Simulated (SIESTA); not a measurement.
MnPt:

```
CELL_PARAMETERS angstrom
2.83000 0.00000 0.00000
0.00000 2.83000 0.00000
0.00000 0.00000 3.66000
ATOMIC_POSITIONS crystal
Pt 0.50000 0.50000 0.50000
Mn 0.00000 0.00000 0.00000
```

Base run:

| Item | Value |
| --- | --- |
| Program | SIESTA 5.4.2 |
| Functional | PBE |
| Potentials or basis | PseudoDojo 0.4 standard (PBE files) |
| Basis | DZP (energy shift 0.003 Ry; two zetas on semicore shells) |
| Grid cutoff | 800 Ry |
| Energy shift | 0.003 Ry |
| k mesh | 9 × 9 × 7 |
| Occupations | fermi-dirac, width 0.05 eV |
| Spin | collinear spin, ferromagnetic start |
| Starting moments | [0.0, 4.0] μB |
| Fixed moment | 5 μB |

Its results: pressure 13.3 GPa; site moments Pt +0.51; Mn +4.49 μB.

Task: The run is repeated on the same cell with these changes: fixed moment from 5 μB to 3 μB. What comes out?

Result: Pressure -5.9 GPa; site moments Pt -0.14; Mn +3.14 μB.

Caveats: short orbitals over semicore shells can move pressures by several GPa; the basis of atomic orbitals isn't converged, which shifts pressures, moduli and gaps; the total moment is fixed, so each spin has its own Fermi level.

Of two timed runs behind this (PBE single point; inputs of 2 atoms), the shorter took 2.2 min of wall time and the longer 2.4 min, on one thread of Intel Xeon Platinum 8259CL (Skylake/Cascade Lake). Launch command of the longer: `siesta MnPt.fdf > MnPt.out 2>&1`. The hosts were shared, so the times are rough.
